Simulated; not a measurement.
## Elastic constants of HfRu: input and output

The calculation used DFT PBEsol, scalar-relativistic, plane waves, PAW.

Launched with:
```bash
dft run input.yaml --threads 1 --pin off --max-ram 3072MiB --backend cpu --events-out ev --progress --plain --runs-dir out
```

Input (bare energies are in eV):
```yaml
crystal:
  lattice:
    - [3.2089534171, 0.0, 0.0]
    - [0.0, 3.2089534171, 0.0]
    - [0.0, 0.0, 3.2089534171]
  atoms:
    - { symbol: Hf, position: [0.0, 0.0, 0.0] }
    - { symbol: Ru, position: [0.5, 0.5, 0.5] }
basis:
  ecutwfc: 420
kpoints:
  mp_grid: { grid: [14, 14, 14] }
hamiltonian:
  xc: pbesol
scf:
  occupations: { method: fermi_dirac, width: 0.15 }
output:
  forces: true
  stress: true
  eigenvalues: true
elastic:
  mode: relaxed_ion
  amplitude: 0.005
```

From the output:
```
--- Elastic constants: 2 strain directions × 4 members + reference (group order 48) ---
  dense FFT box of the reference and of every strained cell: 24×24×24
  strains applied: 11, 23; error gains: componentwise 1.00 (the most a stress slope's error grows in a printed constant), spectral 1.73 (1 for all six strains in a standard setting)
  C = ∂σ_k/∂η_j (tension-positive GPa; Voigt order 11 22 33 23 13 12):
       386.603    124.927    124.927     -0.000     -0.000     -0.000
       124.927    386.603    124.927     -0.000     -0.000     -0.000
       124.927    124.927    386.603     -0.000     -0.000     -0.000
        -0.000     -0.000     -0.000     84.648      0.000      0.000
         0.000      0.000     -0.000      0.000     84.648      0.000
         0.000     -0.000     -0.000      0.000      0.000     84.648
  reference stress σ⁰ (GPa):     -0.000     -0.000     -0.000     -0.000     -0.000     -0.000
  C* (energy form; C + prestress term) asymmetry max|C*_kj − C*_jk| = 2.842e-14 GPa — a small one proves nothing (zero by symmetry where the batch's group is 432, −43m or m−3m); a large one is finite-difference/SCF noise where every solve ...
  moduli (Voigt/Reuss/Hill, GPa): K = 212.15/212.15/212.15   G = 103.12/98.57/100.85   E = 261.16   ν = 0.295
  mechanically stable: yes (min eigenvalue of sym C = 84.65 GPa)
  strain η (Voigt 11):  stress-route row diagonal C_11 = 386.60 GPa, energy-path curvature d²(F+E_count+ΔE)/dδ²/Ω₀ = 386.66 GPa
    cells at ±δ against ±2δ: C31 124.97 and 125.09 GPa, apart by 0.03 % of the column's largest entry
         δ    σ_11 (GPa) F (eV) n_scf n_hpsi n_pw
    -1.000e-2      -4.0034      -21416.0630820      11  181455    656   relax 0 steps, max|allowed force component| 9.27e-30 eV/Å
    -5.000e-3      -1.9675      -21416.0661524       6  169387    660   relax 0 steps, max|allowed force component| 1.06e-29 eV/Å
     5.000e-3       1.8985      -21416.0661760       5  131403    672   relax 0 steps, max|allowed force component| 1.58e-30 eV/Å
     1.000e-2       3.7289      -21416.0632710       9  163694    672   relax 0 steps, max|allowed force component| 1.01e-29 eV/Å
  strain η (Voigt 23):  stress-route row diagonal C_44 = 84.65 GPa, energy-path curvature d²(F+E_count+ΔE)/dδ²/Ω₀ = 84.68 GPa
    cells at ±δ against ±2δ: C44 84.65 and 84.66 GPa, apart by 0.01 % of the column's largest entry
         δ    σ_23 (GPa) F (eV) n_scf n_hpsi n_pw
    -1.000e-2      -0.8466      -21416.0662887       9  266106    663   relax 0 steps, max|allowed force component| 6.31e-30 eV/Å
    -5.000e-3      -0.4233      -21416.0669429       4  188968    661   relax 0 steps, max|allowed force component| 0.00e0 eV/Å
     5.000e-3       0.4233      -21416.0669429       4  185130    661   relax 0 steps, max|allowed force component| 1.26e-29 eV/Å
     1.000e-2       0.8466      -21416.0662887       8  223325    663   relax 0 steps, max|allowed force component| 6.71e-30 eV/Å
```

Time: 2.3 min on 1 thread of Arm Neoverse V2, with other jobs on the host, peak memory 0.62 GiB.

In a metal, frequencies and elastic constants depend on the k mesh and the smearing, soft modes and shear constants most. Spin–orbit coupling is left out, which can shift energies with elements as heavy as these.